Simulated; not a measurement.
Density of states of As2Se (I4_1/amd, a = 6.940 Å, b = 6.940 Å, c = 5.231 Å, α = 90.00°, β = 90.00°, γ = 90.00°), in states per eV and primitive cell, averaged over bins of 0.5 eV. Computed with an electronic-structure code, DFT PBEsol, scalar-relativistic, plane waves, PAW.

Plane waves to 420 eV, a k mesh through Γ of 8×8×8 on the computed 6-atom cell and Gaussian smearing (0.10 eV); no spin polarisation.

The cell is relaxed at this level. The states (both spins) are summed by tetrahedra on a 12×12×12 mesh at the self-consistent density. Energies are bin centres; the table starts no lower than −8 eV and ends at 6 eV, or lower where the solved bands end.

It is a metal at this level.

```
E − E_F (eV) total As 4p Se 4p As 4s Se 4s
       -7.80   0.01   0.00   0.00   0.00   0.00
       -7.30   0.00   0.00   0.00   0.00   0.00
       -6.80   0.00   0.00   0.00   0.00   0.00
       -6.30   0.53   0.27   0.25   0.01   0.00
       -5.80   3.19   1.72   1.31   0.09   0.06
       -5.30   3.05   1.75   1.06   0.17   0.06
       -4.80   3.43   1.84   1.30   0.20   0.06
       -4.30   3.40   2.00   1.15   0.14   0.08
       -3.80   2.51   1.63   0.71   0.11   0.04
       -3.30   3.45   2.11   1.11   0.14   0.05
       -2.80   4.22   2.42   1.48   0.20   0.07
       -2.30   3.78   1.80   1.65   0.22   0.05
       -1.80   3.99   1.58   2.06   0.25   0.04
       -1.30   3.13   1.22   1.66   0.17   0.02
       -0.80   2.44   1.14   1.00   0.23   0.02
       -0.30   2.67   1.49   0.78   0.30   0.03
        0.20   1.71   1.16   0.29   0.16   0.03
        0.70   2.00   1.42   0.28   0.17   0.05
        1.20   2.28   1.54   0.37   0.16   0.09
        1.70   3.37   2.22   0.63   0.16   0.14
        2.20   3.45   2.23   0.71   0.11   0.11
        2.70   4.08   2.53   1.02   0.08   0.05
        3.20   3.74   2.28   0.89   0.09   0.03
        3.70   3.26   2.05   0.64   0.06   0.02
        4.20   2.95   1.83   0.57   0.05   0.01
        4.70   3.11   2.08   0.41   0.04   0.00
        5.20   2.18   1.44   0.14   0.02   0.00
        5.70   2.41   0.59   0.13   0.02   0.00
```

The columns after the total are the Löwdin projections on the occupied valence shells of the potentials. The rest of the total lies in shells that are empty in the free atom, which aren't projected, and between the atoms.

Whether As2Se exists in this form wasn't checked.

Run times: 3 timed runs behind this (inputs of 2 to 6 atoms) took 6.3 s to 2.2 min of wall time each, on 1 to 4 threads of Intel Xeon Platinum 8375C (Ice Lake), where recorded. For example: PBEsol single point, 2.2 min on one thread. Launch command of the longest: `dft run input.yaml --threads 1 --pin off --max-ram 2560MiB --backend cpu --events-out ev --progress --plain --runs-dir out`. Some hosts were shared with other jobs. The program was a development build.
